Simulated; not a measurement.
A relaxed cell of TaAlO₄ is given with its symmetry left out. It was relaxed at this level from a cell as deposited in COD.

Theory: DFT PBE, scalar-relativistic, plane waves, PAW. Cutoff 420 eV, Γ-centred mesh, Gaussian smearing, no spin polarisation.

```cif
data_structure
_symmetry_space_group_name_H-M 'P 1'
_symmetry_Int_Tables_number 1
_cell_length_a 6.4177
_cell_length_b 6.4177
_cell_length_c 6.5123
_cell_angle_alpha 106.873
_cell_angle_beta 106.873
_cell_angle_gamma 34.527
_cell_volume 144.83
loop_
_atom_site_label
_atom_site_type_symbol
_atom_site_fract_x
_atom_site_fract_y
_atom_site_fract_z
_atom_site_occupancy
Ta1 Ta 0.10549 0.10549 0.23328 1
Ta2 Ta 0.89451 0.89451 0.76672 1
Al1 Al 0.20068 0.20068 0.82020 1
Al2 Al 0.79932 0.79932 0.17980 1
O1 O 0.14087 0.14087 0.52519 1
O2 O 0.85913 0.85913 0.47481 1
O3 O 0.26186 0.26186 0.14195 1
O4 O 0.73814 0.73814 0.85805 1
O5 O 0.05712 0.05712 0.86369 1
O6 O 0.94288 0.94288 0.13631 1
O7 O 0.64152 0.64152 0.20367 1
O8 O 0.35848 0.35848 0.79633 1
```

Formation energies are uncorrected and refer to the elements' standard structures at the same level (O₂ as a molecule).

Question: What space group does it have?

Answer: C2/m (No. 12). Conventional cell: a = 12.257 Å, b = 3.809 Å, c = 6.512 Å, β = 107.7°. Ta has 4 O at 1.82–1.98 Å, 1 O at 2.17 Å, 1 O at 2.30 Å and 3 Al at 3.15–3.24 Å; around Al lie 6 O at 1.84–2.00 Å, 2 Al at 2.98 Å and 3 Ta at 3.15–3.24 Å; around O on its first site lie 1 Ta at 1.82 Å and 1 Al at 1.84 Å; O on its second site has 3 Al at 1.96–2.00 Å and 1 Ta at 2.17 Å; 2 more sites not described.

Question: How far does it lie from the elements in energy?

Answer: −2.927 eV/atom. It lies below the elements, which doesn't yet make it stable against other compounds or structures.

Question: Is it a metal?

Answer: No, the gap on the 6×6×4 mesh is 4.18 eV.

The last run used a 6×6×4 mesh (in the run's order of axes) for its 12-atom cell and Gaussian smearing of 0.02 eV. Spin–orbit coupling, which can matter for Ta, is left out. Kohn–Sham gaps at this level usually fall short of measured ones. Symmetry constrained the relaxation, so the result can be a saddle point.

Wall time of the runs with 12 atoms in the input, where recorded: PBE single point, 8.9 s; PBE cell relaxation (2 runs), 53 to 58 s each. They ran on one thread of Intel Xeon 6975P-C (Granite Rapids). Launch command: `dft run input.yaml --threads 1 --pin off --max-ram 2560MiB --backend cpu --events-out ev --progress --plain --runs-dir out`. This isn't a like-for-like benchmark. The hosts were shared with other jobs. The program was a development build.
